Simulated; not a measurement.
**Ge2Mo under changes of volume**

One of the cells (15.041 Å³/atom); the others are scaled copies at fixed shape and fractional positions:

```
Mo Ge
1.0
    -1.66010    1.66010    4.09319
     1.66010   -1.66010    4.09319
     1.66010    1.66010   -4.09319
Mo Ge
1 2
Direct
  0.00000 0.00000 0.00000
  0.33833 0.33833 0.00000
  0.66167 0.66167 0.00000
```

The cell comes from a database or a generator and needn't be the stable form of this composition.

- Program: an electronic-structure code
- Functional: PBEsol
- Potentials or basis: all-electron LAPW, scalar-relativistic
- Cutoff: 260 eV (chosen from the basis error)
- Basis error allowed: 0.001 eV/atom
- k mesh: 11 × 11 × 11
- Occupations: fermi-dirac, width 0.05 eV
- Spin: no spin polarisation

```csv
volume (Å³/atom),energy over the lowest point (meV/atom),pressure (GPa),largest force (eV/Å)
14.138,20.66,10.1,0.259
14.439,?,?,?
14.740,0.00,1.4,0.123
15.041,0.97,-2.3,0.062
15.341,8.39,-5.5,0.004
15.642,21.56,-8.4,0.049
15.943,39.84,-10.9,0.099
```

**Question.** What does the run at 14.439 Å³/atom give?

**Answer.** Energy over the lowest point 6.27 meV/atom; pressure 5.5 GPa; largest force 0.188 eV/Å.

Worked out: A Birch-Murnaghan fit of order 3 (a polynomial in V^(-2/3)) to the other rows has its minimum at 14.85 Å³/atom with B0 = V·E''(V) = 182 GPa and B' = 4.7 at fixed shape and positions, which overstates the stiffness. It gives 6.25 meV/atom at 14.439 Å³/atom, against the run's 6.27, and -dE/dV = 5.4 GPa, against 5.5.

Energies are extrapolated to zero smearing.

Timing: 7 timed runs behind this (PBEsol single point; inputs of 3 atoms) took 36 to 38 s of wall time each (median 36 s), on 2 threads of Intel Xeon Platinum 8375C (Ice Lake). Launch command: `dft run input.yaml --threads 2 --pin off --max-ram 8192MiB --backend cpu --events-out ev --progress --plain --runs-dir out`. The hosts were shared, so the times are rough. The program was a development build.
